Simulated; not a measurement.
# Structure relaxation of Al3Ni

Method: DFT PBE, scalar-relativistic, plane waves, PAW. Cutoff 420 eV, Γ-centred k mesh, Gaussian smearing, no spin polarisation in the final step.

The start is a database structure of Al3Ni, space group Pnma (No. 62).

```
Al Ni
1.0
     6.55891    0.00000    0.00000
     0.00000    7.30434    0.00000
     0.00000    0.00000    4.77057
Al Ni
12 4
Direct
  0.01038 0.25000 0.91571
  0.17132 0.44390 0.36380
  0.17132 0.05610 0.36380
  0.32868 0.55610 0.86380
  0.67132 0.44390 0.13620
  0.82868 0.94390 0.63620
  0.67132 0.05610 0.13620
  0.82868 0.55610 0.63620
  0.32868 0.94390 0.86380
  0.51038 0.25000 0.58429
  0.98962 0.75000 0.08429
  0.48962 0.75000 0.41571
  0.87108 0.25000 0.44428
  0.37108 0.25000 0.05572
  0.12892 0.75000 0.55572
  0.62892 0.75000 0.94428
```

Steps on the 6×6×8 mesh (16 atoms). 4 of 6 steps are shown, and the free energy counts from the last. Trial steps that were taken back and renewals of the plane-wave basis can be among the rows.

```tsv
step	ΔF (meV/atom)	V (Å³/atom)	P (GPa)	largest force component (eV/Å)
1	5.3	14.28	3.74	0.069
2	0.6	14.62	0.86	0.060
3	0.2	14.72	0.04	0.022
6	0.0	14.72	0.02	0.003
```

A final relaxation ran on a 6×6×8 mesh. The relaxed crystal, Pnma (No. 62):

```
Al Ni
1.0
     6.64121    0.00000    0.00000
     0.00000    7.38455    0.00000
     0.00000    0.00000    4.80359
Al Ni
12 4
Cartesian
  0.0548 1.8461 4.4005
  1.1367 3.2804 1.7562
  1.1367 0.4119 1.7562
  2.1839 4.1042 4.1580
  4.4573 3.2804 0.6456
  5.5045 6.9726 3.0474
  4.4573 0.4119 0.6456
  5.5045 4.1042 3.0474
  2.1839 6.9726 4.1580
  3.3754 1.8461 2.8049
  6.5864 5.5384 0.4031
  3.2658 5.5384 1.9987
  5.7805 1.8461 2.1259
  2.4599 1.8461 0.2759
  0.8607 5.5384 2.6777
  4.1813 5.5384 4.5276
```

| Item | Value |
| --- | --- |
| Volume per atom | 14.72 Å³ |
| Density | 3.94 g/cm³ |
| Energy over the elements | -0.41 eV/atom |
| Gap on the 6×6×8 mesh | 0 eV (a metal) |

The zero of energy is the elements' standard structures at the same level; no fitted shifts are applied.

The final run used a 6×6×8 mesh on its 16-atom cell and 0.10 eV smearing. For metals, differences of a few meV/atom aren't resolved.

Symmetry constrained the relaxation, so the result can be a saddle point.

Timing: 4 timed runs behind this took 1.9 s to 3 min of wall time each, on 1 to 4 threads of Intel Xeon Platinum 8259CL (Skylake/Cascade Lake), where recorded. For example: PBE single point, 39 s on 4 threads; PBE cell relaxation, 3 min on 4 threads. Launch command of the longest: `dft run input.yaml --threads 4 --pin off --max-ram 8192MiB --backend cpu --events-out ev --progress --plain --runs-dir out`. This isn't a like-for-like benchmark. Some hosts were shared, so the times are rough. The program was a development build.
